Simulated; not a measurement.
Fe:

```xyz
2
Lattice="2.4154 0.0000 0.0000 1.2013 2.3587 0.0000 0.0073 -0.0002 4.2731" Properties=species:S:1:pos:R:3 pbc="T T T"
Fe    0.6084    0.5412    1.0683
Fe    3.0155    1.8173    3.2048
```

This isn't the form of Fe at room conditions, which is bcc.

Base run:

- Program: an electronic-structure code
- Functional: PBEsol
- Potentials or basis: all-electron LAPW, scalar-relativistic
- Cutoff: 328 eV
- Density cutoff: 1310 eV
- Basis error allowed: 0.001 eV/atom
- k mesh: 12 × 11 × 6
- Occupations: fermi-dirac, width 0.05 eV
- Spin: collinear spin, ferromagnetic start
- Starting moments: [3.0, 3.0] μB

Its results: pressure -11.9 GPa; net moment 5.00 μB per cell; site moments Fe +2.54 μB; largest force 0.072 eV/Å.

Task: The run is repeated on the same cell with these changes: functional from PBEsol to r2SCAN. What comes out?

Result: Pressure 0.6 GPa; net moment 5.64 μB per cell; site moments Fe +2.93 μB; largest force 0.025 eV/Å.

Not every run made on this cell is shown here.

Timing: of two timed runs behind this (inputs of 2 atoms), the shorter needed 2 min of wall time and the longer 2.7 min, on 2 threads of Arm Neoverse V2 or Intel Xeon at 2.5 GHz (Skylake/Cascade Lake). The hosts were shared, and the program was a development build.
